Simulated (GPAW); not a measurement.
# GaAs (P6_3mc) in GPAW: convergence with density grid spacing (A)

Aim: find how far density grid spacing (A) must go before the results for GaAs settle, at LDA. This setting moves, with any that are tied to it; all else stays.

All numbers are computed with GPAW 26.7.0; they aren't measurements. Logs are shortened: lines on timing, memory, paths and dates and some standing lists are left out, and cuts for length are marked. The log counts tension as positive stress, the text compression.

## 1. The crystal as given

Symmetry: P6_3mc, No. 186, hexagonal system. The conventional cell has a = 3.994 Å, b = 3.994 Å, c = 6.586 Å, α = 90.00°, β = 90.00°, γ = 120.00°. As (site symmetry 3m) has 4 Ga at 2.45 to 2.46 Å as nearest neighbours. Around Ga (site symmetry 3m) lie 4 As at 2.45 to 2.46 Å.

Measurements of this composition are mostly on another form, of space group No. 216.

## 2. With density grid spacing (A) 0.24

Input file run.py:

```python
from ase.dft.bandgap import bandgap
from ase.io import read, write
from ase.units import GPa
from gpaw import GPAW, PW

atoms = read('GaAs.xyz')

calc = GPAW(mode=PW(600),
            h=0.24,
            xc='LDA',
            kpts={'size': (6, 6, 3), 'gamma': True},
            occupations={'name': 'fermi-dirac', 'width': 0.05},
            nbands=18,
            convergence={'density': 1e-05, 'energy': 1e-05},
            maxiter=100,
            txt='gpaw.txt')
atoms.calc = calc
energy = atoms.get_potential_energy()
forces = atoms.get_forces()
stress = atoms.get_stress()
calc.write('gs.gpw')
write('result.traj', atoms)
print(f'Energy: {energy:.6f} eV')
print('Forces (eV/A):')
print(forces.round(4))
print('Stress (GPa):', (stress / GPa).round(3))
print('Fermi level:', round(calc.get_fermi_level(), 4), 'eV')
print(f'Gap: {bandgap(calc)[0]:.4f} eV, direct: {bandgap(calc, direct=True)[0]:.4f} eV')
```

Input file GaAs.xyz:

```xyz
4
Lattice="3.9935904432 0.0000000000 0.0000000000 -1.9967952216 3.4585507761 0.0000000000 0.0000000000 0.0000000000 6.5861091900" Properties=species:S:1:pos:R:3 pbc="T T T"
As     1.9967952218      1.1528502586      5.7563641512
As    -0.0000000002      2.3057005175      2.4633095562
Ga     1.9967952218      1.1528502586      3.2929498759
Ga    -0.0000000002      2.3057005175      6.5860044709
```

Potentials or basis: the program's PAW data sets (release 1.2.1) made for this functional, pw.

Started as:

```console
$ OMP_NUM_THREADS=1 python run.py
```

Wall time 11 s (1 thread of Arm Neoverse V2, shared host); peak memory 0.17 GiB.

Results:

```
Free energy            : -19.1409 eV
Pressure               : -1.4 GPa
Largest force          : 0.010 eV/Å
Band gap on the k mesh : 0.31 eV, direct
```

## 3. With density grid spacing (A) 0.2

Edit run.py of step 2 so:

```diff
@@ -8,3 +8,3 @@
 calc = GPAW(mode=PW(600),
-            h=0.24,
+            h=0.2,
             xc='LDA',
```

GaAs.xyz is that of step 2.

Potentials or basis: the program's PAW data sets (release 1.2.1) made for this functional, pw.

Started as:

```console
$ OMP_NUM_THREADS=1 python run.py
```

It took 11 s on 1 thread of Arm Neoverse V2, shared host; peak memory 0.17 GiB.

What came out:

| Property | Result |
| --- | --- |
| Free energy | -19.1430 eV |
| Pressure | -1.4 GPa |
| Largest force | 0.010 eV/Å |
| Band gap on the k mesh | 0.31 eV, direct |

## 4. With density grid spacing (A) 0.17

Edit run.py of step 3 so:

```diff
@@ -8,3 +8,3 @@
 calc = GPAW(mode=PW(600),
-            h=0.2,
+            h=0.17,
             xc='LDA',
```

GaAs.xyz is that of step 3.

Started as:

```console
$ OMP_NUM_THREADS=1 python run.py
```

Wall time 15 s (1 thread of Arm Neoverse V2, shared host); peak memory 0.18 GiB.

What came out:

| Item | Value |
| --- | --- |
| Free energy | -19.1430 eV |
| Pressure | -1.4 GPa |
| Largest force | 0.010 eV/Å |
| Band gap on the k mesh | 0.31 eV, direct |

## 5. With density grid spacing (A) 0.15

Edit run.py of step 4 so:

```diff
@@ -8,3 +8,3 @@
 calc = GPAW(mode=PW(600),
-            h=0.17,
+            h=0.15,
             xc='LDA',
```

GaAs.xyz is that of step 4.

Started as:

```console
$ OMP_NUM_THREADS=1 python run.py
```

Wall time 21 s (1 thread of Arm Neoverse V2, shared host); peak memory 0.18 GiB.

It converged, with:

- Free energy: -19.1430 eV
- Pressure: -1.4 GPa
- Largest force: 0.010 eV/Å
- Band gap on the k mesh: 0.31 eV, direct

## 6. With density grid spacing (A) 0.13

Edit run.py of step 5 so:

```diff
@@ -8,3 +8,3 @@
 calc = GPAW(mode=PW(600),
-            h=0.15,
+            h=0.13,
             xc='LDA',
```

GaAs.xyz is that of step 5.

Potentials or basis: the program's PAW data sets (release 1.2.1) made for this functional, pw.

Started as:

```console
$ OMP_NUM_THREADS=1 python run.py
```

Wall time 24 s (1 thread of Arm Neoverse V2, shared host); peak memory 0.21 GiB.

The run converged. Its results:

```
Free energy            : -19.1430 eV
Pressure               : -1.4 GPa
Largest force          : 0.010 eV/Å
Band gap on the k mesh : 0.31 eV, direct
```

## 7. With density grid spacing (A) 0.11

Edit run.py of step 6 so:

```diff
@@ -8,3 +8,3 @@
 calc = GPAW(mode=PW(600),
-            h=0.13,
+            h=0.11,
             xc='LDA',
```

GaAs.xyz is that of step 6.

Started as:

```console
$ OMP_NUM_THREADS=1 python run.py
```

Wall time 45 s (1 thread of Arm Neoverse V2, shared host); peak memory 0.27 GiB.

It converged, with:

```
Free energy            : -19.1430 eV
Pressure               : -1.4 GPa
Largest force          : 0.010 eV/Å
Band gap on the k mesh : 0.31 eV, direct
```

## 8. With density grid spacing (A) 0.09

Edit run.py of step 7 so:

```diff
@@ -8,3 +8,3 @@
 calc = GPAW(mode=PW(600),
-            h=0.11,
+            h=0.09,
             xc='LDA',
```

GaAs.xyz is that of step 7.

Potentials or basis: the program's PAW data sets (release 1.2.1) made for this functional, pw.

Started as:

```console
$ OMP_NUM_THREADS=1 python run.py
```

gpaw.txt:

```text
__  _  _
 | _ |_)|_||  |
 |__||  | ||/\| - 26.7.0

Input parameters:
  mode=PW(ecut=600.0),
  convergence={'density': 1e-05, 'energy': 1e-05},
  h=0.09,
  kpts=MonkhorstPack(size=(6, 6, 3), gamma=True),
  maxiter=100,
  nbands=18,
  occupations=Occupations(name='fermi-dirac', width=0.05),
  xc=XC(name='LDA')

Diagonalizing LCAO Hamiltonian
Converting LCAO to pw mode

        Ga
            As

            Ga
        As

Atoms  # Å, Bohr magnetons
|   | symbol |         x |        y |        z |    initial magnetic moments |
|---|--------|-----------|----------|----------|-----------------------------|
| 0 |     As |  1.996795 | 1.152850 | 5.756364 | ( 0.0000,  0.0000,  0.0000) |
| 1 |     As | -0.000000 | 2.305701 | 2.463310 | ( 0.0000,  0.0000,  0.0000) |
| 2 |     Ga |  1.996795 | 1.152850 | 3.292950 | ( 0.0000,  0.0000,  0.0000) |
| 3 |     Ga | -0.000000 | 2.305701 | 6.586004 | ( 0.0000,  0.0000,  0.0000) |

Unit cell  # Å
| periodic |         x |        y |        z |  lengths |     angles |
|----------|-----------|----------|----------|----------|------------|
|      yes |  3.993590 | 0.000000 | 0.000000 | 3.993590 |  90.000000 |
|      yes | -1.996795 | 3.458551 | 0.000000 | 3.993590 |  90.000000 |
|      yes |  0.000000 | 0.000000 | 6.586109 | 6.586109 | 120.000000 |

Number of symmetries: 6
Symmetry operations  # r_c * U_cc + t_c -> r_c
|   | kind |            matrix            |
|---|------|------------------------------|
| 0 |  σ   |  1, 1, 0,  0,-1, 0,  0, 0, 1 |
| 1 |  E   |  1, 0, 0,  0, 1, 0,  0, 0, 1 |
| 2 |  C3  |  0, 1, 0, -1,-1, 0,  0, 0, 1 |
| 3 |  σ   |  0,-1, 0, -1, 0, 0,  0, 0, 1 |
| 4 |  σ   | -1, 0, 0,  1, 1, 0,  0, 0, 1 |
| 5 |  C3  | -1,-1, 0,  1, 0, 0,  0, 0, 1 |

BZ-sampling:
  Number of BZ points: 108
  Number of IBZ points: 17

  Monkhorst-Pack size: [6, 6, 3]
  Monkhorst-Pack shift: [0.08333333333333333, 0.08333333333333333, 0.0]

K-points  # in reciprocal-cell coordinates
|     |                                coordinates |     weight |
|-----|--------------------------------------------|------------|
|   0 | (  0.00000000,   0.00000000,   0.00000000) | 0.00925926 |
|   1 | (  0.00000000,   0.00000000,   0.33333333) | 0.01851852 |
|   2 | (  0.16666667,   0.00000000,  -0.33333333) | 0.05555556 |
|   3 | (  0.16666667,   0.00000000,   0.00000000) | 0.05555556 |
|   4 | (  0.16666667,   0.00000000,   0.33333333) | 0.05555556 |
|   5 | (  0.33333333,  -0.16666667,   0.00000000) | 0.05555556 |
|   6 | (  0.33333333,  -0.16666667,   0.33333333) | 0.11111111 |
|   7 | (  0.33333333,   0.00000000,  -0.33333333) | 0.05555556 |
|   8 | (  0.33333333,   0.00000000,   0.00000000) | 0.05555556 |
|   9 | (  0.33333333,   0.00000000,   0.33333333) | 0.05555556 |
| ... |                                            |            |
|  16 | (  0.50000000,   0.50000000,   0.33333333) | 0.05555556 |

Plane wave coefficients: 3051
Cutoff: 600.0 eV

Spin-components: 1 (collinear spins)
Bands:           18
Projectors:      20
Spin-degeneracy: 2
Datatype:        complex128

Parallelization:
  kpt:    1
  domain: 1
  band:   1

Density:
  Valence electrons: 16.0
  Components: 1
  Grid points: [45 45 75]
  Charge: 0.0  # |e|

Potential:
  Grid points: [45 45 75]

species:
  As:
    name:    Arsenic
    Z:       33.0
    valence: 5
    core:    28
    charge:  0.0  # [|e|]
    compensation charges:
      type: gauss
      rc: 0.33  # [Å]
      lmax: 2
    cutoffs:
      filter: 1.87  # [Å]
      core: 2.96  # [Å]
    projectors
    | kind |    occ | energy [eV] | rcut [Å] |
    |------|--------|-------------|----------|
    |   4s |  2.000 |     -14.691 |    1.058 |
    |   4p |  3.000 |      -5.342 |    1.058 |
    |    s |        |      12.520 |    1.058 |
    |    p |        |      21.869 |    1.058 |
    |    d |        |       0.000 |    1.058 |

    Using partial waves for As as LCAO basis

  Ga:
    name:    Gallium
    Z:       31.0
    valence: 3
    core:    28
    charge:  0.0  # [|e|]
    compensation charges:
      type: gauss
      rc: 0.37  # [Å]
      lmax: 2
    cutoffs:
      filter: 2.06  # [Å]
      core: 4.17  # [Å]
    projectors
    | kind |    occ | energy [eV] | rcut [Å] |
    |------|--------|-------------|----------|
    |   4s |  2.000 |      -9.167 |    1.164 |
    |   4p |  1.000 |      -2.734 |    1.164 |
    |    s |        |      18.045 |    1.164 |
    |    p |        |      24.478 |    1.164 |
    |    d |        |       0.000 |    1.164 |

    Using partial waves for Ga as LCAO basis

Reference energy: -228455.927853  # eV

eigensolver:
  PPCG
  Converge bands: occupied
  niter=2

density mixing:
  MSR1-Mixer
  Pratt-step length: 0.05
  Maximum mixing coefficient: 0.75
  Old densities: 10
  SVD Regularization: 0.005
  Good broyden scale: 1.0
  Trust region scale: 1.0
  Backstep threshold: 4.0
  History deletion threshold: 6.0
  Fourier metric: weight=20.0, sigma=0.015

occupation numbers:
  Fermi-Dirac:
    width: 0.0500  # eV

poisson solver:
  ecut: 4800.0  # eV

xc functional:
  name: None

convergence criteria:
- Maximum integral of absolute [dens]ity change: 1e-05 electrons / valence electron
- Maximum [total energy] change in last 3 cyles: 1e-05 eV / valence electron
- Maximum integral of absolute [eigenst]ate change: 4e-08 eV^2 / valence electron
maximum number of iterations: 100

SCF iterations
|iter     | |      energy | eigst |  dens |
|---------|-|-------------|-------|-------|
|iter:   1| |  -19.425947 | -0.64 |       |
|iter:   2| |  -19.381000 | -2.95 | -0.90 |
|iter:   3| |  -19.147199 | -2.20 | -0.93 |
|iter:   4| |  -19.143063 | -3.76 | -1.55 |
|iter:   5| |  -19.142724 | -4.86 | -2.09 |
|iter:   6| |  -19.142720 | -5.96 | -2.83 |
|iter:   7| |  -19.142721c| -7.50c| -3.56 |
|iter:   8| |  -19.142721c| -7.55c| -4.07 |
|iter:   9| |  -19.142721c| -7.88c| -4.48 |
|iter:  10| |  -19.142721c| -8.76c| -5.50c|

Converged in 10 steps
Energy contributions relative to reference atoms: (reference = -228455.927853)

Energy contributions:
  Kinetic:          50.652670
  Coulomb:         -45.203218
  Zero:              0.042465
  External:          0.000000
  Xc:              -24.634402
  Entropy:          -0.000469
  Spinorbit:         0.000000
  ----------------------------
  Free energy:     -19.142956
  Extrapolated:    -19.142721

dipole moment: (-0.000036, -0.000058, 20.766029)  # |e|*Ang

Fermi level: 4.820
Eigenvalues  # (at kpt = [0.000, 0.000, 0.000])
| band index |      eig [eV] | occ [0-2] |
|------------|---------------|-----------|
|          0 |        -8.168 |     2.000 |
|          1 |        -6.569 |     2.000 |
|          2 |        -2.093 |     2.000 |
|          3 |         3.398 |     2.000 |
|          4 |         3.398 |     2.000 |
|          5 |         4.457 |     1.999 |
[... 8 lines left out ...]
|         14 |        10.030 |     0.000 |
|         15 |        11.716 |     0.000 |
|        ... |               |           |
|         17 |        12.696 |     0.000 |

Gap: 0.311 eV
Transition (v -> c):
  (s=0, k=0, n=7, [0.00, 0.00, 0.00]) -> (s=0, k=0, n=8, [0.00, 0.00, 0.00])
No difference between direct/indirect transitions

Forces  # eV/Ang
|        x |       y |        z |
|----------|---------|----------|
| -0.00000 | 0.00000 | -0.00992 |  # As   0
|  0.00000 | 0.00000 | -0.01002 |  # As   1
| -0.00000 | 0.00000 |  0.00995 |  # Ga   2
|  0.00000 | 0.00000 |  0.00997 |  # Ga   3

Stress tensor  # eV/Ang^3
|         x |         y |         z |
|-----------|-----------|-----------|
|  0.008209 | -0.000000 |  0.000000 |
| -0.000000 |  0.008209 | -0.000000 |
|  0.000000 | -0.000000 |  0.009279 |

# Writing to gs.gpw (mode='')
```

Wall time 75 s (1 thread of Arm Neoverse V2, shared host); peak memory 0.36 GiB.

Results:

- Free energy: -19.1430 eV
- Pressure: -1.4 GPa
- Largest force: 0.010 eV/Å
- Band gap on the k mesh: 0.31 eV, direct

## 9. The series at a glance

```csv
density grid spacing (A),"energy less the tightest run, at zero smearing (meV/atom)",SCF cycles,CPU time (s),peak memory (GiB)
0.24,0.50,10,11,0.17
0.2,0.00,10,11,0.17
0.17,0.00,10,15,0.18
0.15,0.00,10,21,0.18
0.13,0.00,10,24,0.21
0.11,0.00,10,45,0.27
0.09,0.00,10,75,0.36
```

Against the tightest run, the energy stays within 1 meV/atom from 0.24 on. The tightest run that finished is the yardstick and may itself not be fully converged.
